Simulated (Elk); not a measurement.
Runs of Elk 11.2.3 (patched build) on CeO2. Symmetry: Fm-3m, No. 225, cubic system. Conventional cell: a = 5.407 Å, b = 5.407 Å, c = 5.407 Å, α = 90.00°, β = 90.00°, γ = 90.00°. Ce (site symmetry m-3m) has 8 O at 2.34 Å as nearest neighbours. O (site symmetry -43m) has 4 Ce at 2.34 Å as nearest neighbours. 

```csv
task,level,potentials or basis,band path,tasks,gmaxvr,lmaxapw,nxlo,rgkmax,gap on the mesh (eV),moment (μB)
band structure,PBE,APW+lo,G-X-W-K-G-L-U-W-L-K,"[0, 21]",14,9,-,8,2.08,0.00
band structure,LDA,APW+lo,G-X-W-K-G-L-U-W-L-K,"[0, 21]",14,9,-,8,(a),0.00
band structure,PBEsol,APW+lo,G-X-W-K-G-L-U-W-L-K,"[0, 21]",14,9,-,8,2.07,0.00
single point,PBEsol,APW+lo converged,-,"[0, 33, 43, 53, 73]",20,10,2,10,2.07,0.00
```

Alike in all rows: spin collinear, ferromagnetic start; cell as given; k mesh 9 × 9 × 9; smearing fermi-dirac 0.05 eV.

Fill in the values left out.

(a) 2.04.

Caveats: no other magnetic states were tried; the magnetic or orbital state may not be the lowest; spin-orbit coupling is left out, which moves the levels of the heavy elements; without U or exact exchange the f levels are misplaced, which can shift volumes; some core charge leaks from the spheres; an odd mesh through Γ misses points on the zone boundary, where band edges often lie (some runs).

A k mesh can miss the band edges, and the runs leave out spin-orbit coupling on Ce.

Wall-clock times with 3 atoms in the input: PBEsol single point, 80 s on 8 threads; PBEsol band structure, 1.9 min on 4 threads; PBE band structure, 2 min on 4 threads; LDA band structure, 2.3 min on 4 threads. They ran on AMD EPYC 9R45 (Zen 5) or Intel Xeon 6975P-C (Granite Rapids). Launch command of the longest: `OMP_NUM_THREADS=4 elk`. Each time covers all that its run computed. The hosts were shared, so the times are rough.
